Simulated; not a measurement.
# LiC: energy over two strains, part 3 of 4

Aim: map the energy of LiC (Immm, No. 71; 4 atoms in the cell) over two coordinates, and find its wells, ridges and stiffness.

DFT PBE, scalar-relativistic, plane waves, PAW. Earlier steps stand in the parts before.

## Step 7: The run at (0.0 %, −11.00 %)

Input file input.yaml:

```yaml
crystal:
  lattice:
    - [-1.6157188187, 2.1495176378, 2.6859406807]
    - [1.6157188187, -2.1495176378, 2.6859406807]
    - [1.6157188187, 2.1495176378, -2.6859406807]
  atoms:
    - { symbol: Li, position: [0.7380576949, 0.2380576949, 0.5] }
    - { symbol: Li, position: [0.2619423051, 0.7619423051, 0.5] }
    - { symbol: C, position: [0.1301893309, 0.0, 0.1301893309] }
    - { symbol: C, position: [0.8698106691, 0.0, 0.8698106691] }
basis:
  ecutwfc: 520.0
kpoints:
  mp_grid: { grid: [8, 8, 8] }
hamiltonian:
  xc: pbe
scf:
  occupations: { method: gaussian, width: 0.05 }
output:
  forces: true
  stress: true
  eigenvalues: true
  write_density: true
  write_potential: true
  elf: true
  volumetric_format: npy
```

Run with:

```console
> dft run input.yaml --threads 1 --pin off --max-ram 2048MiB --backend cpu --events-out ev --progress --plain --runs-dir out
```

Output:

```text
Warning: RAYON_NUM_THREADS=1 ignored (pool sized by the plan → 1); use --threads N
Engine: dft, aarch64-unknown-linux-gnu
Pseudopotentials: kind: paw
Pseudopotential: Li, paw, valence charge 3, recommended cutoff 420 eV (normal), Li.paw
Pseudopotential: C, paw, valence charge 4, recommended cutoff 420 eV (normal), C.paw
Functional definition: PBE
  parameter kappa = 0.804
  parameter beta = 0.06672455060314922
  exchange = pbe_x(kappa = kappa, mu = beta*pi^2/3)
  correlation = pbe_c(beta = beta)
Crystal: 4 atoms, lattice volume = 37.313 Å³
Basis set: ecut = 520 eV, 973 PW (Γ), exchange–correlation on 60×60×60 points (8 copies of the dense FFT grid, shifted against one another)
Bands: 11, of which v1, the nominal top of the filled ones, is band 7 counted from 1 (6 counted from 0)
Symmetry: 8 space group operations
Space group: Immm (ITA 71), of the structure as read, at distance tolerance 3.3e-5 Å
k-points: 95 of 512
Non-local potential: Li, projectors of the file, l = 0: 3, l = 1: 2, l = 2: 1
Non-local potential: C, projectors of the file, l = 0: 2, l = 1: 2, l = 2: 1
PAW form: soft (Blöchl's): semilocal exchange-correlation on the pseudo side does not see the compensation charge
PAW one-centre angular grid: Li, 110 points (default); XC on 64 Gauss nodes
PAW one-centre angular grid: C, 110 points (default); XC on 64 Gauss nodes
Initial density: superposition of atomic densities (neutral atoms: chi_scale 0, normalization atom), corrected by the library's trained network
Initial wavefunctions: pseudopotential atomic-orbital guess
Functional: x = pbe(κ = 0.804, μ = 0.2195149727645171), c = pbe(β = 0.06672455060314922)
SCF iter   1: F=—  HF=-909.886039 eV  |F-HF|=—  |Δ(HF+E_count)|=         —  Δρ=2.28e-3  dr2=6.22e-4  ethr=1.77e-3  ⟨swp⟩=5.7  Hψ=6037  notcnv=0
preconditioner: auto → none  [insulator: Δε(μ)=3.109 eV  Ē_g=12.511 eV  σ=0.050 eV  W_gap=1.00  n_scr=8 (ndim 8)  ℏωp=19.2 eV  f_vac=0.000  D(μ)=0.00/eV (n_scr^D=0)  ε∞_Penn≈3.4]
SCF iter   2: F=—  HF=-909.890480 eV  |F-HF|=—  |Δ(HF+E_count)|=   4.44e-3  Δρ=1.10e-3  dr2=1.43e-4  ethr=4.44e-6  ⟨swp⟩=2.4  Hψ=2211  notcnv=0
SCF iter   3: F=—  HF=-909.892298 eV  |F-HF|=—  |Δ(HF+E_count)|=   1.82e-3  Δρ=7.08e-5  dr2=8.02e-7  ethr=1.02e-6  ⟨swp⟩=2.0  Hψ=1520  notcnv=0
SCF iter   4: F=—  HF=-909.892267 eV  |F-HF|=—  |Δ(HF+E_count)|=   3.08e-5  Δρ=1.62e-5  dr2=3.29e-8  ethr=5.73e-9  ⟨swp⟩=2.7  Hψ=1774  notcnv=0
iter 5 did not close the SCF: its close was put off for the readings that it lacked (scf_convergence_deferred on its scf_iter line)
SCF iter   5: F=-909.892267 eV  HF=-909.892267 eV  |F-HF|=1.29e-9  |Δ(HF+E_count)|=   1.08e-7  Δρ=1.91e-6  dr2=7.51e-10  ethr=2.35e-10  ⟨swp⟩=2.0  Hψ=1494  notcnv=0
SCF iter   6: F=-909.892267 eV  HF=-909.892267 eV  |F-HF|=7.74e-11  |Δ(HF+E_count)|=   1.44e-9  Δρ=3.43e-7  dr2=2.19e-11  ethr=5.37e-12  ⟨swp⟩=4.7  Hψ=4999  notcnv=0
SCF 1 converged in 6 iterations: F = -909.892267 eV  dr2 = 2.19e-11
SCF converged after 6 iterations
Free energy (F): -909.892267 eV
Harris-Foulkes:  -909.892267 eV  (|F-HF|=7.74e-11)
Internal energy: -909.892267 eV  (E = F + TS)
E sigma→0 (E₀):  -909.892267 eV
Fermi energy:    4.404008 eV
--- Per-component energies (eV) ---
  E_band       = -176.780050
  E_kinetic    = 232.920089
  E_local      = -511.050530  (includes V_loc(G=0)·N_el)
  E_nonlocal   = -5.470325
  E_hartree    = 148.535446
  E_xc         = -120.472915
  E_vxc        = -150.234384  (∫ρ·V_xc dr)
  E_paw        = -241.714183  (= ΣΔE_a)
  E_vpaw       = -40.015549  (= ΣTr[D̂ρ^β])
  E_aug_tail   = -0.000212  (compensation charges beyond the density's cutoff)
  E_ewald      = -412.639638
  E_smearing   = -0.000000  (= −TS)
  E_closure    = 0.000000  (closes the sum)
  Σ components = -909.892267   (vs F -909.892267, Δ=0.00e0)
--- Forces (eV/Å), atoms counted from 1 ---
  atom   1  Li     0.00000000     0.00000000     0.01313375
  atom   2  Li     0.00000000     0.00000000    -0.01313375
  atom   3  C      0.00000000    14.96797398     0.00000000
  atom   4  C      0.00000000   -14.96797398     0.00000000
  max |Σ_I F_I| component: 1.73e-18 eV/Å
--- Stress (GPa, compression-positive) ---
       13.046570       0.000000       0.000000
        0.000000      95.440552       0.000000
        0.000000       0.000000       4.775001
  P = ⅓ Tr σ = 37.7540 GPa (377.540 kbar)
--- Band table (eV; the first three rows and the last of 95) ---
  k-point 0: bands = ["-40.2345", "-40.1457", "-10.5976", "0.2863", "0.9698", "1.3820", "2.0418", "5.9579", "11.0052", "11.6777", "13.8598"]
  k-point 1: bands = ["-40.2294", "-40.1490", "-10.5311", "-0.1160", "1.1675", "1.2906", "1.8676", "6.3706", "10.0323", "12.0513", "13.5663"]
  k-point 2: bands = ["-40.2173", "-40.1570", "-10.3634", "-0.4858", "0.6883", "0.7246", "2.3043", "7.3790", "8.0521", "12.8169", "13.3999"]
  k-point 94: bands = ["-40.1992", "-40.1755", "-10.2776", "-1.1457", "-0.5133", "1.1344", "1.2166", "11.1539", "11.7011", "12.2210", "14.0550"]
```

Run time: 4.5 s. Hardware: 1 thread of Arm Neoverse V1, shared host; peak memory 0.33 GiB.

The maps below are laid out on this run's own conventional cell (a, b, c = 3.231, 4.299, 5.372 Å).

Density in a lattice plane of the grid's cell (edges 4.30 and 5.37 Å, at 0.000 of the third edge), which holds Li and C.

Ten even steps from '0' (0.02 e/Å³) to '9' (9.20 e/Å³):
```
22211100000000011122
11111000000000001111
00000000011100000000
00000000147410000000
00000000269620000000
00000000024200000000
00000000000000000000
00000000000000000000
00000000000000000000
00000000000000000000
00000000000000000000
00000000000000000000
00000000000000000000
00000000024200000000
00000000269620000000
00000000147410000000
00000000011100000000
11111000000000001111
22211100000000011122
33222110000000112223
```
Columns run along the first of these edges and rows up along the second, over one cell in 20 and 20 even steps from the bottom left corner. Atoms in the plane (fractional): Li at (0.50, 0.24), Li at (0.50, 0.76), C at (0.13, 0.00), C at (0.87, 0.00).

ELF in the same plane.

Ten even steps from '0' (0.01) to '9' (0.98):
```
97326999620269996237
87667996200026997667
77678862024202688767
55566520489840256655
33333100699970013333
11110000378730000111
00000000011100000000
00000000000000000000
00000000000000000000
00000000000000000000
00000000000000000000
00000000000000000000
00000000011100000000
11110000378730000111
33333100799960013333
55566520489840256655
77678862024202688767
87667996200026997667
97326999620269996237
97105999731379995017
```
Columns run along the first of these edges and rows up along the second, over one cell in 20 and 20 even steps from the bottom left corner. Atoms in the plane (fractional): Li at (0.50, 0.24), Li at (0.50, 0.76), C at (0.13, 0.00), C at (0.87, 0.00).

Both are smooth fields of the valence electrons: close to the nuclei they are not physical.

Maxima of ELF outside the ion cores: 0.96 beside C, off the lines to its neighbours, 0.8 Å from C; 0.96 on the C–Li line, 0.9 Å from C; 0.89 on the C–C line, 0.6 Å from C.

That is 343 meV/atom from the zero.

## Step 8: Point (0.0 %, 5.50 %)

input.yaml, as its differences from that of step 7:

```diff
@@ -2,5 +2,5 @@
   lattice:
-    - [-1.6157188187, 2.1495176378, 2.6859406807]
-    - [1.6157188187, -2.1495176378, 2.6859406807]
-    - [1.6157188187, 2.1495176378, -2.6859406807]
+    - [-1.9152621952, 2.5480237167, 2.6859406807]
+    - [1.9152621952, -2.5480237167, 2.6859406807]
+    - [1.9152621952, 2.5480237167, -2.6859406807]
   atoms:
@@ -22,5 +22 @@
   eigenvalues: true
-  write_density: true
-  write_potential: true
-  elf: true
-  volumetric_format: npy
```

Run with:

```console
> dft run input.yaml --threads 1 --pin off --max-ram 2048MiB --backend cpu --events-out ev --progress --plain --runs-dir out
```

Output (excerpt; [...] marks lines left out):

```text
[...]
SCF converged after 6 iterations
Free energy (F): -911.030311 eV
[...]
E sigma→0 (E₀):  -911.030311 eV
Fermi energy:    2.136065 eV
[...]
--- Forces (eV/Å), atoms counted from 1 ---
  atom   1  Li     0.00000000     0.00000000     0.02531372
  atom   2  Li     0.00000000     0.00000000    -0.02531372
  atom   3  C      0.00000000    -3.93241519     0.00000000
  atom   4  C      0.00000000     3.93241519     0.00000000
[...]
--- Stress (GPa, compression-positive) ---
       -3.626549       0.000000       0.000000
        0.000000     -22.099306       0.000000
        0.000000       0.000000      -0.797170
  P = ⅓ Tr σ = -8.8410 GPa (-88.410 kbar)
--- Band table (eV; the first three rows and the last of 95) ---
  k-point 0: bands = ["-43.0508", "-43.0151", "-11.1621", "-2.0238", "-1.1426", "0.3715", "0.4304", "3.7677", "6.2158", "7.6020", "9.5628"]
[...]
```

It took 4.5 s on 1 thread of Arm Neoverse V1, shared host; peak memory 0.35 GiB.

Energy on the map's scale: 59 meV/atom.

## Step 9: Point (0.0 %, −5.50 %)

input.yaml, as its differences from that of step 8:

```diff
@@ -2,5 +2,5 @@
   lattice:
-    - [-1.9152621952, 2.5480237167, 2.6859406807]
-    - [1.9152621952, -2.5480237167, 2.6859406807]
-    - [1.9152621952, 2.5480237167, -2.6859406807]
+    - [-1.7155666108, 2.2823529975, 2.6859406807]
+    - [1.7155666108, -2.2823529975, 2.6859406807]
+    - [1.7155666108, 2.2823529975, -2.6859406807]
   atoms:
```

Run with:

```console
> dft run input.yaml --threads 1 --pin off --max-ram 2048MiB --backend cpu --events-out ev --progress --plain --runs-dir out
```

Output (excerpt; [...] marks lines left out):

```text
[...]
SCF converged after 6 iterations
Free energy (F): -910.965098 eV
[...]
E sigma→0 (E₀):  -910.965098 eV
Fermi energy:    3.478872 eV
[...]
--- Forces (eV/Å), atoms counted from 1 ---
  atom   1  Li     0.00000000     0.00000000    -0.00707834
  atom   2  Li     0.00000000     0.00000000     0.00707834
  atom   3  C      0.00000000     6.01637836     0.00000000
  atom   4  C      0.00000000    -6.01637836     0.00000000
[...]
--- Stress (GPa, compression-positive) ---
        5.223363       0.000000       0.000000
        0.000000      36.617811       0.000000
        0.000000       0.000000       1.631475
  P = ⅓ Tr σ = 14.4909 GPa (144.909 kbar)
--- Band table (eV; the first three rows and the last of 95) ---
  k-point 0: bands = ["-41.2346", "-41.1746", "-10.9257", "-0.3053", "-0.1839", "1.0148", "1.3490", "5.1000", "9.0905", "10.1083", "12.4161"]
[...]
```

Run time: 3.7 s. Hardware: 1 thread of Arm Neoverse V1, shared host; peak memory 0.33 GiB.

That is 75 meV/atom from the zero.

## Step 10: The run at (0.0 %, 11.00 %)

input.yaml, as its differences from that of step 9:

```diff
@@ -2,5 +2,5 @@
   lattice:
-    - [-1.7155666108, 2.2823529975, 2.6859406807]
-    - [1.7155666108, -2.2823529975, 2.6859406807]
-    - [1.7155666108, 2.2823529975, -2.6859406807]
+    - [-2.0151099873, 2.6808590764, 2.6859406807]
+    - [2.0151099873, -2.6808590764, 2.6859406807]
+    - [2.0151099873, 2.6808590764, -2.6859406807]
   atoms:
```

Run with:

```console
> dft run input.yaml --threads 1 --pin off --max-ram 2048MiB --backend cpu --events-out ev --progress --plain --runs-dir out
```

Output (excerpt; [...] marks lines left out):

```text
Warning: RAYON_NUM_THREADS=1 ignored (pool sized by the plan → 1); use --threads N
[...]
[... 4 set-up lines as earlier in the session ...]
[...]
Crystal: 4 atoms, lattice volume = 58.040 Å³
[...]
  atom   3  C     -0.00000000    -6.39035794     0.00000000
  atom   4  C      0.00000000     6.39035794    -0.00000000
[...]
--- Stress (GPa, compression-positive) ---
       -6.056614       0.000000       0.000000
        0.000000     -34.642559      -0.000000
        0.000000      -0.000000      -0.972017
  P = ⅓ Tr σ = -13.8904 GPa (-138.904 kbar)
--- Band table (eV; the first three rows and the last of 95) ---
  k-point 0: bands = ["-43.8784", "-43.8474", "-11.1486", "-2.7739", "-1.4376", "0.0264", "0.2007", "3.2409", "5.1292", "6.5775", "8.3975"]
[...]
```

Wall time 4.1 s (1 thread of Arm Neoverse V1, shared host); peak memory 0.36 GiB.

Energy on the map's scale: 207 meV/atom.

## Step 11: Point (0.0 %, 2.75 %)

input.yaml, as its differences from that of step 10:

```diff
@@ -2,5 +2,5 @@
   lattice:
-    - [-2.0151099873, 2.6808590764, 2.6859406807]
-    - [2.0151099873, -2.6808590764, 2.6859406807]
-    - [2.0151099873, 2.6808590764, -2.6859406807]
+    - [-1.8653382991, 2.4816060369, 2.6859406807]
+    - [1.8653382991, -2.4816060369, 2.6859406807]
+    - [1.8653382991, 2.4816060369, -2.6859406807]
   atoms:
```

Run with:

```console
> dft run input.yaml --threads 1 --pin off --max-ram 2048MiB --backend cpu --events-out ev --progress --plain --runs-dir out
```

Output (excerpt; [...] marks lines left out):

```text
Warning: RAYON_NUM_THREADS=1 ignored (pool sized by the plan → 1); use --threads N
[...]
[... 4 set-up lines as earlier in the session ...]
[...]
Crystal: 4 atoms, lattice volume = 49.733 Å³
[...]
  atom   3  C      0.00000000    -2.18368843     0.00000000
  atom   4  C      0.00000000     2.18368843     0.00000000
[...]
--- Stress (GPa, compression-positive) ---
       -2.009254       0.000000       0.000000
        0.000000     -12.514604       0.000000
        0.000000       0.000000      -0.513054
  P = ⅓ Tr σ = -5.0123 GPa (-50.123 kbar)
--- Band table (eV; the first three rows and the last of 95) ---
  k-point 0: bands = ["-42.6178", "-42.5785", "-11.1420", "-1.6114", "-0.9679", "0.5597", "0.5752", "4.0619", "6.8369", "8.1644", "10.2048"]
[...]
```

Run time: 3.8 s. Hardware: 1 thread of Arm Neoverse V1, shared host; peak memory 0.35 GiB.

On the map this point reads 16 meV/atom.

## Step 12: The run at (0.0 %, 8.25 %)

input.yaml, as its differences from that of step 11:

```diff
@@ -2,5 +2,5 @@
   lattice:
-    - [-1.8653382991, 2.4816060369, 2.6859406807]
-    - [1.8653382991, -2.4816060369, 2.6859406807]
-    - [1.8653382991, 2.4816060369, -2.6859406807]
+    - [-1.9651860912, 2.6144413966, 2.6859406807]
+    - [1.9651860912, -2.6144413966, 2.6859406807]
+    - [1.9651860912, 2.6144413966, -2.6859406807]
   atoms:
```

Run with:

```console
> dft run input.yaml --threads 1 --pin off --max-ram 2048MiB --backend cpu --events-out ev --progress --plain --runs-dir out
```

Output (excerpt; [...] marks lines left out):

```text
[...]
SCF converged after 6 iterations
Free energy (F): -910.769159 eV
[...]
E sigma→0 (E₀):  -910.769159 eV
Fermi energy:    1.902099 eV
[...]
--- Forces (eV/Å), atoms counted from 1 ---
  atom   1  Li     0.00000000     0.00000000     0.04389413
  atom   2  Li    -0.00000000     0.00000000    -0.04389413
  atom   3  C     -0.00000000    -5.31542070     0.00000000
  atom   4  C      0.00000000     5.31542070    -0.00000000
[...]
--- Stress (GPa, compression-positive) ---
       -4.959888       0.000000       0.000000
        0.000000     -29.325480      -0.000000
        0.000000      -0.000000      -0.939486
  P = ⅓ Tr σ = -11.7416 GPa (-117.416 kbar)
--- Band table (eV; the first three rows and the last of 95) ---
  k-point 0: bands = ["-43.4708", "-43.4378", "-11.1634", "-2.4105", "-1.2985", "0.1893", "0.3108", "3.4947", "5.6483", "7.0744", "8.9616"]
[...]
```

Run time: 3.9 s. Hardware: 1 thread of Arm Neoverse V1, shared host; peak memory 0.35 GiB.

On the map this point reads 124 meV/atom.

## Step 13: Grid point (0.0 %, −2.75 %)

input.yaml, as its differences from that of step 12:

```diff
@@ -2,5 +2,5 @@
   lattice:
-    - [-1.9651860912, 2.6144413966, 2.6859406807]
-    - [1.9651860912, -2.6144413966, 2.6859406807]
-    - [1.9651860912, 2.6144413966, -2.6859406807]
+    - [-1.7654905069, 2.3487706773, 2.6859406807]
+    - [1.7654905069, -2.3487706773, 2.6859406807]
+    - [1.7654905069, 2.3487706773, -2.6859406807]
   atoms:
```

Run with:

```console
> dft run input.yaml --threads 1 --pin off --max-ram 2048MiB --backend cpu --events-out ev --progress --plain --runs-dir out
```

Output (excerpt; [...] marks lines left out):

```text
[...]
SCF converged after 6 iterations
Free energy (F): -911.194664 eV
[...]
E sigma→0 (E₀):  -911.194664 eV
Fermi energy:    3.082349 eV
[...]
--- Forces (eV/Å), atoms counted from 1 ---
  atom   1  Li     0.00000000     0.00000000    -0.00685096
  atom   2  Li     0.00000000    -0.00000000     0.00685096
  atom   3  C      0.00000000     2.70164432     0.00000000
  atom   4  C      0.00000000    -2.70164432    -0.00000000
[...]
--- Stress (GPa, compression-positive) ---
        2.331643       0.000000       0.000000
        0.000000      16.081701      -0.000000
        0.000000      -0.000000       0.647407
  P = ⅓ Tr σ = 6.3536 GPa (63.536 kbar)
--- Band table (eV; the first three rows and the last of 95) ---
  k-point 0: bands = ["-41.7104", "-41.6595", "-11.0287", "-0.6954", "-0.5524", "0.8511", "1.0602", "4.7248", "8.2664", "9.4121", "11.6275"]
[...]
```

Run time: 3.7 s. Hardware: 1 thread of Arm Neoverse V1, shared host; peak memory 0.33 GiB.

Energy on the map's scale: 17 meV/atom.

[end of part 3 of 4]
